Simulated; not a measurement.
A plane-wave DFT run (scalar-relativistic PAW potentials unless the input names others): input and command.

```yaml
crystal:
  lattice:
    - [-6.0394792171, 0.0, 0.0]
    - [-3.0197396086, -4.2724936186, -3.0252126966]
    - [-3.0197396086, -4.2724936186, 3.0252126966]
  atoms:
    - { symbol: Mg, position: [0.5, 0.0, 0.0] }
    - { symbol: Mg, position: [0.5, 0.5, 0.5] }
    - { symbol: Mg, position: [1.0, 0.5, 0.0] }
    - { symbol: Mg, position: [0.25, 0.0, 0.5] }
    - { symbol: Mg, position: [0.5, 0.5, 0.0] }
    - { symbol: Zn, position: [0.0, 0.0, 0.0] }
    - { symbol: Zn, position: [0.0, 0.5, 0.5] }
    - { symbol: O, position: [0.7470194705, 0.2529805295, 0.2529805295] }
    - { symbol: O, position: [0.7470194705, 0.7529805295, 0.7529805295] }
    - { symbol: O, position: [0.2554438091, 0.25, 0.75] }
    - { symbol: O, position: [0.2554438091, 0.75, 0.25] }
    - { symbol: O, position: [0.7445561909, 0.25, 0.75] }
    - { symbol: O, position: [0.7445561909, 0.75, 0.25] }
    - { symbol: O, position: [0.2529805295, 0.7470194705, 0.7470194705] }
    - { symbol: O, position: [0.2529805295, 0.2470194705, 0.2470194705] }
total_charge: -2
basis:
  ecutwfc: 420
kpoints:
  mp_grid: { grid: [4, 4, 4] }
hamiltonian:
  xc: pbe
scf:
  occupations: { method: gaussian, width: 0.05 }
  convergence: { dr2_threshold: 1.0e-20 }
  max_iter: 50
output:
  forces: true
  eigenvalues: true
  stress: true
relax:
  adjacent_minimum: "off"
  f_tol: 0.02
  max_steps: 60
  escape_saddle: false
```

```bash
dft run input.yaml --threads 4 --pin off --max-ram 9216MiB --backend cpu --events-out ev --progress --plain --runs-dir out
```

Abridged log:
```
Basis set: ecut = 420 eV, 3091 PW (Γ), exchange–correlation on 90×90×90 points (8 copies of the dense FFT grid, shifted against one another)
Bands: 77, of which v1, the nominal top of the filled ones, is band 62 counted from 1 (61 counted from 0)
Symmetry: 4 space group operations
k-points: 18 of 64 (time reversal used)
SCF iter   1: F=—  HF=-20787.692180 eV  |F-HF|=—  |Δ(HF+E_count)|=         —  Δρ=6.09e-2  dr2=4.98e0  ethr=1.77e-3  ⟨swp⟩=5.8  Hψ=5857  notcnv=0  defer=49
SCF iter   2: F=—  HF=-20786.153742 eV  |F-HF|=—  |Δ(HF+E_count)|=    1.54e0  Δρ=2.30e-2  dr2=8.06e-1  ethr=1.77e-3  ⟨swp⟩=2.8  Hψ=2356  notcnv=0  defer=146
SCF iter   3: F=—  HF=-20785.843100 eV  |F-HF|=—  |Δ(HF+E_count)|=   3.11e-1  Δρ=1.24e-2  dr2=3.57e-1  ethr=6.50e-4  ⟨swp⟩=2.1  Hψ=2335  notcnv=0  defer=146
SCF iter   4: F=—  HF=-20785.718098 eV  |F-HF|=—  |Δ(HF+E_count)|=   1.25e-1  Δρ=5.69e-3  dr2=5.65e-2  ethr=2.88e-4  ⟨swp⟩=3.0  Hψ=2042  notcnv=0  defer=146
SCF iter   5: F=—  HF=-20785.705342 eV  |F-HF|=—  |Δ(HF+E_count)|=   1.28e-2  Δρ=2.70e-3  dr2=1.05e-2  ethr=4.56e-5  ⟨swp⟩=2.0  Hψ=2334  notcnv=0  defer=150
SCF iter   6: F=—  HF=-20785.702646 eV  |F-HF|=—  |Δ(HF+E_count)|=   2.70e-3  Δρ=8.59e-4  dr2=1.25e-3  ethr=8.49e-6  ⟨swp⟩=2.0  Hψ=1884  notcnv=0  defer=150
SCF iter   7: F=—  HF=-20785.702847 eV  |F-HF|=—  |Δ(HF+E_count)|=   2.01e-4  Δρ=4.96e-4  dr2=3.48e-4  ethr=1.01e-6  ⟨swp⟩=2.0  Hψ=1992  notcnv=0  defer=150
SCF iter   8: F=—  HF=-20785.702893 eV  |F-HF|=—  |Δ(HF+E_count)|=   4.60e-5  Δρ=2.28e-4  dr2=6.47e-5  ethr=2.81e-7  ⟨swp⟩=2.0  Hψ=1992  notcnv=0  defer=150
   ...
SCF iter  13: F=—  HF=-20791.245128 eV  |F-HF|=—  |Δ(HF+E_count)|=  3.64e-12  Δρ=1.72e-9  dr2=3.94e-15  ethr=9.73e-18 (applied; sched 1.00e-12)  ⟨swp⟩=2.0  Hψ=1959  notcnv=0  defer=165
SCF iter  14: F=—  HF=-20791.245128 eV  |F-HF|=—  |Δ(HF+E_count)|=    0.00e0  Δρ=5.96e-10  dr2=4.52e-16  ethr=3.18e-18 (applied; sched 1.00e-12)  ⟨swp⟩=2.0  Hψ=1883  notcnv=0  defer=165
SCF iter  15: F=—  HF=-20791.245128 eV  |F-HF|=—  |Δ(HF+E_count)|=  3.64e-12  Δρ=2.63e-10  dr2=1.20e-16  ethr=9.19e-19 (applied; sched 1.00e-12)  ⟨swp⟩=2.0  Hψ=1649  notcnv=0  defer=165
SCF iter  16: F=—  HF=-20791.245128 eV  |F-HF|=—  |Δ(HF+E_count)|=    0.00e0  Δρ=8.25e-11  dr2=9.50e-18  ethr=9.19e-19 (applied; sched 1.00e-12)  ⟨swp⟩=1.0  Hψ=1221  notcnv=0  defer=165
SCF iter  17: F=—  HF=-20791.245128 eV  |F-HF|=—  |Δ(HF+E_count)|=  3.64e-12  Δρ=2.83e-11  dr2=9.22e-19  ethr=9.19e-19 (applied; sched 1.00e-12)  ⟨swp⟩=1.0  Hψ=1221  notcnv=0  defer=165
SCF iter  18: F=—  HF=-20791.245128 eV  |F-HF|=—  |Δ(HF+E_count)|=  7.28e-12  Δρ=1.41e-11  dr2=2.82e-19  ethr=9.19e-19 (applied; sched 1.00e-12)  ⟨swp⟩=1.0  Hψ=1221  notcnv=0  defer=165
SCF iter  19: F=—  HF=-20791.245128 eV  |F-HF|=—  |Δ(HF+E_count)|=  3.64e-12  Δρ=6.20e-12  dr2=4.56e-20  ethr=9.19e-19 (applied; sched 1.00e-12)  ⟨swp⟩=1.0  Hψ=1221  notcnv=0  defer=165
SCF iter  20: F=-20791.245128 eV  HF=-20791.245128 eV  |F-HF|=7.28e-12  |Δ(HF+E_count)|=  3.64e-12  Δρ=2.50e-12  dr2=8.43e-21  ethr=1.00e-12  ⟨swp⟩=5.0  Hψ=2443  notcnv=0
SCF 9 converged in 20 iterations: F = -20791.245128 eV  dr2 = 8.43e-21
relax step   9: F+E_penalty+E_count = -20791.24512810 eV  Δ(F+E_penalty+E_count) = -5.867e-5 eV  max|allowed force component| = 6.148e-4 eV/Å  Δτ_max = 0.0012 Å  (20 SCF iters, accepted)
SCF converged after 20 iterations
Free energy (F): -20791.245128 eV
Harris-Foulkes:  -20791.245128 eV  (|F-HF|=7.28e-12)
Internal energy: -20791.245128 eV  (E = F + TS)
E sigma→0 (E₀):  -20791.245128 eV
Fermi energy:    8.758102 eV
--- Forces (eV/Å), atoms counted from 1 ---
  atom   1  Mg     0.00000000    -0.00026680     0.00005716
  atom   2  Mg     0.00000000    -0.00026680    -0.00005716
  atom   3  Mg     0.00061476     0.00037397     0.00000000
  atom   4  Mg     0.00000000     0.00020224     0.00000000
  atom   5  Mg    -0.00061476     0.00037397     0.00000000
  atom   6  Zn     0.00000000    -0.00029098    -0.00025550
  atom   7  Zn     0.00000000    -0.00029098     0.00025550
  atom   8  O      0.00000000     0.00035163     0.00038647
  atom   9  O      0.00000000     0.00035163    -0.00038647
  atom  10  O      0.00014773    -0.00022574     0.00000000
  atom  11  O      0.00005497    -0.00007918     0.00000000
  atom  12  O     -0.00014773    -0.00022574     0.00000000
  atom  13  O     -0.00005497    -0.00007918     0.00000000
  atom  14  O      0.00000000     0.00003581    -0.00028305
  atom  15  O      0.00000000     0.00003581     0.00028305
--- Stress (GPa, compression-positive) ---
       -7.354050       0.000000       0.000000
        0.000000       2.254806       0.000000
        0.000000       0.000000       3.007436
  P = ⅓ Tr σ = -0.6973 GPa (-6.973 kbar)
--- Relaxed structure (9 steps of the walk, 9 accepted, 0 SCFs on fresh bases) ---
  F+E_penalty+E_count = -20791.24512810 eV   max|allowed force component| = 6.148e-4 eV/Å
  atoms:
    - { symbol: Mg, position: [0.51574960, -0.00860009, -0.02289911] }
    - { symbol: Mg, position: [0.51574960, 0.47710088, 0.49139990] }
    - { symbol: Mg, position: [1.00912053, 0.49351596, -0.00648403] }
    - { symbol: Mg, position: [0.18816698, 0.06183301, 0.56183301] }
    - { symbol: Mg, position: [0.50384753, 0.49351596, -0.00648403] }
    - { symbol: Zn, position: [-0.04307198, 0.00511650, 0.08102746] }
    - { symbol: Zn, position: [-0.04307198, 0.58102746, 0.50511650] }
    - { symbol: O, position: [0.74216041, 0.28462314, 0.23105602] }
    - { symbol: O, position: [0.74216041, 0.73105602, 0.78462314] }
    - { symbol: O, position: [0.24584791, 0.23731624, 0.73731624] }
    - { symbol: O, position: [0.26475445, 0.73543526, 0.23543526] }
    - { symbol: O, position: [0.77951960, 0.23731624, 0.73731624] }
    - { symbol: O, position: [0.76437501, 0.73543526, 0.23543526] }
    - { symbol: O, position: [0.28234593, 0.68878763, 0.74652048] }
    - { symbol: O, position: [0.28234593, 0.24652048, 0.18878763] }
```

One setting here is needlessly strict: a threshold far tighter than needed (scf.convergence.dr2_threshold: not typed → 1e-20). It leaves the result as it was and can only cost iterations: the run converged in 218 SCF iterations over all its steps (reference: 55) with an energy at zero smearing within 0.01 meV/atom of the reference's, pressure -0.70 GPa (with the neutralising background of the charged cell), largest force 0.001 eV/Å, gap on the mesh 2.76 eV. A reference run from the same start on usual settings converged, and the end of its own relaxation has pressure -0.69 GPa (with the neutralising background of the charged cell), largest force 0.020 eV/Å, gap on the mesh 2.76 eV (its cell was held, or driven to that pressure on purpose).

Time: 2 min on 4 threads of Arm Neoverse V1, with other jobs on the host, peak memory 0.67 GiB.